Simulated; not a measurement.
# How much do the gradients of Ag depend on the method?

Cell: a structure deposited in the COD, whose atoms a relaxation with PBE at fixed cell left in place.

```yaml
crystal:
  lattice:
    - [2.93000, 0.00000, 0.00000]
    - [-1.46500, 2.53745, 0.00000]
    - [0.00000, 0.00000, 4.79000]
  atoms:
    - { symbol: Ag, position: [0.33333, 0.66667, 0.25000] }
    - { symbol: Ag, position: [0.66667, 0.33333, 0.75000] }
```

Atoms are numbered from 1 in the order listed; like atoms form one site, named after its first atom.

First run. Level of theory: DFT, PBE, plane waves and PAW, scalar-relativistic, 420 eV cutoff, Γ-centred 18×18×10 k-points, Fermi–Dirac smearing 0.05 eV.

```json
{"site": "Ag", "atom": "1", "V_zz (10²¹ V/m²)": "0.094", "η": "0.00"}
```

Second run. The same atoms and settings, except that the functional is r2SCAN and the cutoff is 500 eV.

(1) What does the second run give?

Results:

(1) 

```csv
site,atom,V_zz,η,change of V_zz
Ag,1,0.11,0.00,+0.01
```

No V_zz moves by more than 0.02.

The run finds no gap above 0.1 eV (a metal, or nearly one), so the gradients can move by 10 % or more with the k-mesh. Without spin–orbit coupling (the program notes it for Ag) the gradients can shift by some per cent, and by up to a factor of two, as the program warns.

Of two timed runs behind this (inputs of 2 atoms), the shorter took 11 s of wall time and the longer 20 s, on one thread of Intel Xeon 6975P-C (Granite Rapids). Launch command: `dft run input.yaml --threads 1 --pin off --max-ram 3072MiB --backend cpu --events-out ev --progress --plain --runs-dir out`. The hosts were shared, and the program was a development build.
